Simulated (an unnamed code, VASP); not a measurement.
## One calculation of AlN, two programs

```
Al N
1.0
     4.40317    0.00000    0.00000
     0.00000   -4.40317    0.00000
     0.00000    0.00000   -4.40317
Al N
4 4
Direct
  0.50000 0.50000 0.00000
  0.00000 0.00000 0.00000
  0.00000 0.50000 0.50000
  0.50000 0.00000 0.50000
  0.75000 0.75000 0.75000
  0.25000 0.25000 0.75000
  0.25000 0.75000 0.25000
  0.75000 0.25000 0.25000
```

Alike in both runs: functional PBE; k mesh 6 × 6 × 6; occupations gaussian, width 0.02 eV; no spin polarisation.

The unnamed code relaxed the structure, and its values are those at the end. VASP's run is a single point on that final structure, the one shown.

```csv
,VASP,unnamed code
version,VASP 6.6.1,unnamed code
potentials or method,"VASP PAW PBE potentials, release 64 (Al, N)","scalar-relativistic, plane waves, PAW"
plane-wave cutoff (eV),520,420
valence electrons in the cell,32,32
```

VASP gave:

* gap on the k mesh at the Fermi level (eV): 3.31
* least direct gap on the mesh (eV): 3.31
* pressure (GPa): -0.3

Problem. Estimate the unnamed code's values.

Solution. gap on the k mesh at the Fermi level (eV): 3.31; least direct gap on the mesh (eV): 3.31; pressure (GPa): 0.0.

A k mesh can miss the band edges.

Time and hardware:

- unnamed code: 14 s of wall time on 1 thread of an AMD EPYC 7R43 (Zen 3), started by `dft run input.yaml --threads 1 --pin off --max-ram 2560MiB --backend cpu --events-out ev --progress --plain --runs-dir out`.

Each run was timed once on a shared host, so it is rough. The unnamed code's time covers its whole relaxation, of 2 steps. The unnamed code was a development build. These times show the scale of the cost.
